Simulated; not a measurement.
## TaC: strain energy, fitted

TaC, Fm-3m, a = 4.475 Å. The program: PBE, PAW, 420 eV, Γ-centred 16×16×12 mesh on 4 atoms, Gaussian smearing 0.10 eV; no spin polarisation. Series: uniaxial strain along a, with b, c and atoms relaxed; x is the strain in per cent. The axes a, b, c are those of the computed cell (3.165, 3.165, 4.475 Å), along [1 1 0], [-1 1 0], [0 0 1] of the cell named above. y is the free energy over the unstrained cell, V0 = 11.205 Å³/atom.

```tsv
x (%)	y (meV/atom)
-6.0	69.69
-4.0	30.14
-2.0	7.37
0.0	0.00
2.0	6.97
4.0	?
6.0	55.34
```

**Question.** Fit y = c2 x² + c3 x³ to the other rows, turn c2 into a modulus, and predict the missing energy.

**Answer.** Least squares on the rows shown. y = 1.7384 x² − 0.033338 x³. In eV per unit strain² c2 is 17.38; this is Young's modulus along the axis (E = ½ Y V0 ε²): 2 × 17.38 × 160.2 / (11.205) = 497 GPa. At x = 4.0 the fit asked for gives 25.68 meV/atom. The run gave 26.18 meV/atom, so the fit is 0.50 meV/atom too low, 0.72 % of the span of the series, against an rms of 0.17 meV/atom on the fitted rows. With a term in x⁴ added, a fit to the same known rows predicts 25.98 meV/atom, which recovers part of the miss; the known rows don't hold the rest.

Spin–orbit coupling is left out, which can shift energies with elements as heavy as these.

Wall-clock times with 4 atoms in the input, where recorded: PBE single point, 9.2 s on one thread of Intel Xeon Platinum 8488C (Sapphire Rapids); PBE cell relaxation (6 runs), 39 to 63 s each on one thread of AMD EPYC 9R45 (Zen 5). Each time covers all that its run computed. The hosts were shared, so the times are rough. The program was a development build.
